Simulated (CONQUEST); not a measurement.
Runs of CONQUEST 1.3 on CsH. It takes space group Pm-3m (No. 221, cubic). Conventional cell: a = 3.818 Å, b = 3.818 Å, c = 3.818 Å, α = 90.00°, β = 90.00°, γ = 90.00°. Cs (site symmetry m-3m) has 8 H at 3.31 Å as nearest neighbours. H (site symmetry m-3m) has 8 Cs at 3.31 Å as nearest neighbours. The cell comes from a database or a generator and needn't be the stable form of this composition.

| task | level | potentials or basis | spin | cell | k mesh | smearing | optimiser | max steps of the ions | other keys | gap on the mesh (eV) | pressure (GPa) | largest force (eV/Å) |
| --- | --- | --- | --- | --- | --- | --- | --- | --- | --- | --- | --- | --- |
| single point | PBEint | PseudoDojo NC PBEsol, SZP, grid cutoff 100 Ha | collinear, ferromagnetic start | volume scaled by 1.08 | 6 × 6 × 6 | methfessel-paxton of order 1 0.1 eV | - | - | SC.LinearMixingFactor = 0.7 | 2.36 | -0.7 | - |
| single point | PBE | PseudoDojo NC PBE, DZP, grid cutoff 120 Ha | off | atoms moved at random, drawn with an rms of 0.05 Å | 7 × 7 × 7 | fermi-dirac 0.05 eV | - | - | - | 2.99 | 0.7 | 0.04 |
| density of states | OLYP | PseudoDojo NC PBE, SZP, grid cutoff 120 Ha | off | as given | 7 × 7 × 7 | methfessel-paxton of order 1 0.05 eV | - | - | several, not listed | (a) | - | - |
| single point | PBE | PseudoDojo NC PBE, DZP, grid cutoff 120 Ha | off | as given | 7 × 7 × 7 | fermi-dirac 0.05 eV | - | - | - | 2.99 | 0.7 | - |
| density of states | LDA-GTH | PseudoDojo NC LDA, SZP, grid cutoff 100 Ha | off | volume scaled by 1.04 | 5 × 5 × 5 | fermi-dirac 0.05 eV | - | - | General.NeutralAtom = F | 3.05 | - | - |
| relaxation of the atoms | BP86 | PseudoDojo NC PBE, DZ, grid cutoff 100 Ha | off | atoms relaxed from: atoms moved at random, drawn with an rms of 0.02 Å | 5 × 5 × 5 | fermi-dirac 0.027 eV | sqnm | 30 | - | 3.97 | 2.2 | 0.02 |
| single point | PBE | PseudoDojo NC PBEsol, DZP, grid cutoff 120 Ha | off | atoms moved at random, drawn with an rms of 0.05 Å | 6 × 6 × 6 | fermi-dirac 0.1 eV | - | - | - | 2.54 | 0.7 | 0.01 |

**Question.** Fill in the values left out.

**Answer.** (a) 3.33.

Caveats: spin-orbit coupling is left out, which moves the levels of the heavy elements; the basis of atomic orbitals isn't converged, which shifts pressures, moduli and gaps; an odd mesh through Γ misses points on the zone boundary, where band edges often lie (some runs); the potentials were made for another functional, which shifts forces and pressure (some runs); the atomic basis is small (some runs); the relaxation stopped at its first step, so nothing moved (some runs).

A k mesh can miss the band edges, and the runs leave out spin-orbit coupling on Cs.

Timing: 7 timed runs behind this (1 unconverged or failed) lasted 9.5 to 44 s of wall time each (median 29 s), on one thread of AMD EPYC 9B45 (Zen 5) or AMD EPYC 9R45 (Zen 5). Among them: PBE single point (3 runs), 29 to 36 s each; PBEint single point, 44 s. Launch command of the longest: `Conquest`. The times give a sense of scale, and aren't a controlled comparison. The hosts were shared with other jobs.
